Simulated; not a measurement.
NbB2:

```
Nb B
1.0
     3.08600    0.00000    0.00000
    -1.54300    2.67255    0.00000
     0.00000    0.00000    3.30600
Nb B
1 2
Direct
  0.00000 0.00000 0.00000
  0.66667 0.33333 0.50000
  0.33333 0.66667 0.50000
```

* Program: an electronic-structure code
* Task: relaxation of cell and atoms
* Functional: PBEsol
* Dispersion: D4
* Potentials or basis: built-in PAW
* Cutoff: 420 eV (not typed: the program's choice for these potentials)
* k mesh: 10 × 10 × 8
* Occupations: fermi-dirac, width 0.05 eV
* Spin: no spin polarisation

At the start: volume 9.09 Å³/atom.

Q: Where does the relaxation end?

A: It ends after 5 steps and the volume is 8.97 Å³/atom (-1.3 %); space group P6/mmm (No. 191, to 0.05 Å).

Step by step:
```csv
step,energy change (eV),largest force (eV/Å),volume (Å³)
1,0.0000,0.0000,27.27
2,-0.0064,0.0000,26.79
3,-0.0070,0.0000,26.91
4,-0.0070,0.0000,26.91
5,-0.0067,0.0000,26.91
```

Final structure:
```yaml
crystal:
  lattice:
    - [3.08449, 0.00000, 0.00000]
    - [-1.54225, 2.67125, 0.00000]
    - [0.00000, 0.00000, 3.26574]
  atoms:
    - { symbol: Nb, position: [0.00000, 0.00000, 0.00000] }
    - { symbol: B, position: [0.66667, 0.33333, 0.50000] }
    - { symbol: B, position: [0.33333, 0.66667, 0.50000] }
```

Caveat: the plane-wave basis is chosen anew once the cell has moved, so the energies of steps on either side of that aren't comparable; the PAW data sets come from PBE, with cores solved anew for the run's functional, which leaves a small shift of forces and pressure.

Run time: the PBEsol+D4 cell relaxation behind this (3 atoms in its input) took 4.2 s (wall time) on 2 threads of Intel Xeon Platinum 8488C (Sapphire Rapids), with a peak memory of 0.39 GiB. Command: `dft run input.yaml --threads 2 --pin off --max-ram 5632MiB --backend cpu --events-out ev --progress --plain --runs-dir out`. The host was shared with other jobs. The program was a development build.
